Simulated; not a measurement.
The system is HgS.

```
Hg S
1.0
     0.00000    2.92585    2.92585
     2.92585    0.00000    2.92585
     2.92585    2.92585    0.00000
Hg S
1 1
Direct
  0.00000 0.00000 0.00000
  0.75000 0.75000 0.75000
```

Measurements of this composition are mostly on another form, of space group No. 152.

Base run:

| Property | Result |
| --- | --- |
| Program | unnamed code |
| Functional | LDA |
| Potentials or basis | all-electron LAPW, relativistic spinors |
| Cutoff | 249 eV (chosen from the basis error) |
| Basis error allowed | 0.001 eV/atom |
| k mesh | 6 × 6 × 6 |
| Occupations | gaussian, width 0.01 eV |
| Spin | spin-orbit coupling, no magnetisation |

Its results: band gap on the k mesh 0.11 eV, direct; pressure -2.0 GPa.

Problem. The run is repeated on the same cell with these changes: functional from LDA to PBEsol; occupations from gaussian, width 0.01 eV to fermi-dirac, width 0.05 eV. What comes out?

Solution. Band gap on the k mesh 0.11 eV, direct; pressure 0.1 GPa.

Time and hardware: of two timed runs behind this (inputs of 2 atoms), the shorter took 56 s of wall time and the longer 1.8 min, on one thread of Intel Xeon at 2.5 GHz (Skylake/Cascade Lake). For example: PBEsol band structure with spin-orbit coupling, 1.8 min. The hosts were shared, and the program was a development build.
